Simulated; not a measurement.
# AlPt: stable or not

It was relaxed at this level from a Materials Project cell.

Level of theory: DFT PBE, scalar-relativistic, plane waves, PAW. Cutoff 420 eV, Γ-centred 8×8×8 mesh (8-atom cell), Gaussian smearing of 0.10 eV, no spin polarisation.

```
Al Pt
1.0
     4.91606    0.00000    0.00000
     0.00000    4.91606    0.00000
     0.00000    0.00000    4.91606
Al Pt
4 4
Direct
  0.84408 0.84408 0.84408
  0.65592 0.15592 0.34408
  0.34408 0.65592 0.15592
  0.15592 0.34408 0.65592
  0.15485 0.15485 0.15485
  0.34515 0.84515 0.65485
  0.65485 0.34515 0.84515
  0.84515 0.65485 0.34515
```

Energies over the elements count from the elements' standard structures at the same level, with no fitted energy shifts.

Question: These tests were run: energy against the elements; random kick, then relaxation without symmetry; phonons at Γ. What do they show?

Answer:

```tsv
test	result
energy against the elements	−1.03 eV/atom
random kick, then relaxation without symmetry	returns
phonons at Γ	lowest optical mode 90 cm⁻¹
```

It fails none of these tests. Competing phases weren't compared here. Phonons away from Γ weren't computed.

These runs have no spin–orbit coupling, which can matter for Pt. The kick test ran on a coarse mesh. The run for the phonons used an 8×8×8 k mesh and Fermi–Dirac smearing of 0.15 eV.

Wall time of the runs, where recorded: PBE single point (8 atoms), 3.9 s; PBE cell relaxation (2 runs, 8 atoms), 17 to 70 s each; PBE phonon run, 11 min. They ran on one thread of Intel Xeon Platinum 8375C (Ice Lake). This isn't a like-for-like benchmark. The hosts were shared, so the times are rough. The program was a development build.
